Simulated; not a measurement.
Energy landscape near a SiRu structure

Theory: DFT PBE, scalar-relativistic, plane waves, PAW.

Plane waves to 420 eV, a k mesh through Γ of 14×14×14 on the computed 2-atom cell and Gaussian smearing (0.10 eV); no spin polarisation.

Reference cell:

```xyz
2
Lattice="2.9161 0.0000 0.0000 0.0000 2.9161 0.0000 0.0000 0.0000 2.9161" Properties=species:S:1:pos:R:3 pbc="T T T"
Si    1.4581    1.4581    1.4581
Ru    0.0000    0.0000    0.0000
```

Each variant moves atoms of this cell by the vectors given, if any (Å), and then applies a symmetric strain (tensor components, Cartesian axes). The reference cell isn't relaxed at this level. Energies are per atom at zero smearing, counted from the lowest variant. Pressure is positive in compression.

1. strain (xx yy zz yz xz xy, %) 2.38 2.38 2.38 0.00 0.00 0.00
2. strain (xx yy zz yz xz xy, %) -3.09 -3.09 -3.09 0.00 0.00 0.00
3. strain (xx yy zz yz xz xy, %) -1.29 -1.29 -1.29 0.00 0.00 0.00

Task: Order the variants by energy, lowest first.

Result: 1 (0.0 meV/atom), 3 (12.3 meV/atom), 2 (121.3 meV/atom).

Task: Order them by pressure, highest first.

Result: 2 (38.07 GPa), 3 (17.20 GPa), 1 (-11.25 GPa).

Timing: 3 timed runs behind this (PBE single point; inputs of 2 atoms) needed 4.5 to 6.2 s of wall time each, on one thread (processor not recorded). Launch command: `dft run input.yaml --threads 1 --pin off --max-ram 1331MiB --backend cpu --events-out ev --progress --plain --runs-dir out`. The program was a development build.
